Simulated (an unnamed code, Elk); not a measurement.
**Tl: Kohn–Sham core eigenvalues**

```
CELL_PARAMETERS angstrom
-1.95600 1.95600 1.95600
1.95600 -1.95600 1.95600
1.95600 1.95600 -1.95600
ATOMIC_POSITIONS crystal
Tl 0.00000 0.00000 0.00000
```

Structure from Materials Project entry mp-39 (possibly hypothetical), not relaxed further.

These are results of Elk 11.2.3 with local patches, DFT, PBE, all-electron APW+lo, Dirac cores, scalar-relativistic bands, not measurements.

The runs use a Γ-centred 12×12×12 k mesh, Fermi–Dirac smearing of 0.0544 eV, R·Kmax = 8 on the mean sphere radius, lmax = 10, no spin polarisation; the unnamed code's LAPW agrees with Elk's plain run of this crystal in finding no gap (where the two part, Elk's levels and gaps are left out).

Levels are Kohn–Sham eigenvalues in eV below the Fermi level. Cores are solved by the Dirac equation on point nuclei, without Breit or QED terms; the bands are scalar-relativistic. These are initial-state values: measured binding energies are usually larger (except deep s levels of the heaviest atoms), while splittings and shifts carry over better.

Tl (sphere radius 2.80 bohr, 79.56 e inside): 1s 85488.2, 2s 15205.1, 2p1/2 14592.7, 2p3/2 12526.7, 3s 3626.1, 3p1/2 3350.6, 3p3/2 2891.2, 3d3/2 2437.8, 3d5/2 2339.7, 4s 806.42, 4p1/2 687.79, 4p3/2 576.11, 4d3/2 382.84, 4d5/2 362.01, 4f5/2 112.53, 4f7/2 107.93, 5s 126.66

(1) What are the spin–orbit splittings of the core shells of Tl?

Shifts from these values (positive: deeper below the Fermi level) under changes of the run:

| change | Tl 1s (eV) | Tl 5s (eV) |
| --- | --- | --- |
| functional LDA | ? | ? |
| volume scaled by 1.05 | -0.02 | -0.02 |

(2) Fill in "Tl 5s (eV)" for the row "functional LDA".

(3) Give the missing entry: row "functional LDA", column "Tl 1s (eV)".

## Answers

(1) 2p 2066.0 eV, 3p 459.4 eV, 3d 98.1 eV, 4p 111.7 eV, 4d 20.8 eV, 4f 4.6 eV.

(2) +0.06.

(3) -67.74.

Wall-clock times: unnamed code, 7.8 s, on one thread of Arm Neoverse N1 (where recorded). Some hosts were shared, so the times are rough. The unnamed code was a development build.
